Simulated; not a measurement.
## How far is PAW off for SiO₂?

```xyz
6
Lattice="4.1801 -0.0418 -0.0418 -0.0418 4.1801 -0.0418 -0.0267 -0.0267 2.6678" Properties=species:S:1:pos:R:3 pbc="T T T"
Si    0.0000    0.0000    0.0000
Si    2.0558    2.0558    1.2921
O     1.2692    1.2692   -0.0256
O     0.7610    3.3507    1.2921
O     2.8691    2.8691   -0.0580
O     3.3507    0.7610    1.2921
```

Atoms are numbered in the order listed.

The geometry is COD entry 9001276, unchecked; take it as a test cell. The listed cell was then made from it by scaling, straining or moving an atom.

Levels of theory: DFT, PBE, PAW with the program's default frozen-core files, scalar-relativistic; DFT, PBE, all-electron PAW with datasets made for the crystal, scalar-relativistic; DFT, PBE, all-electron LAPW, scalar-relativistic.

For PAW: a Γ-centred 6×6×9 k mesh, Fermi–Dirac smearing of 0.03 eV, cutoff 420 eV, no spin polarisation. The crystal-made all-electron datasets (AE datasets) take a cutoff of 560 eV at this cell. LAPW targets a basis error of 1 meV/atom. The runs share mesh, smearing and spin set-up. Plane-wave (PAW) pressures include the program's estimate of the Pulay term.

Stress and pressure are positive in compression.

The change that made this cell: equal xy, yz and zx engineering shear strains of -2 %.

```csv
quantity,PAW,AE datasets,LAPW
pressure (GPa),11.29,11.26,11.26
stress xx (GPa),11.11,11.07,11.07
stress zz (GPa),11.67,11.64,11.63
stress yz (GPa),5.26,5.26,5.26
stress xz (GPa),5.26,5.26,5.26
stress xy (GPa),6.53,6.53,6.53
"force on O3, x (eV/Å)",-0.220,-0.218,-0.218
"force on O4, x (eV/Å)",0.116,0.114,0.114
band gap (eV),5.594,5.607,5.607
```

PAW's pressure differs from the LAPW value by +0.04 GPa.

Run times: 3 timed runs behind this (inputs of 6 atoms) took 3.7 to 55 s of wall time each, on 2 threads of Arm Neoverse V1. Launch command: `dft run input.yaml --threads 2 --pin off --max-ram 6144MiB --backend cpu --events-out ev --progress --plain --runs-dir out`. The hosts were shared, and the program was a development build.
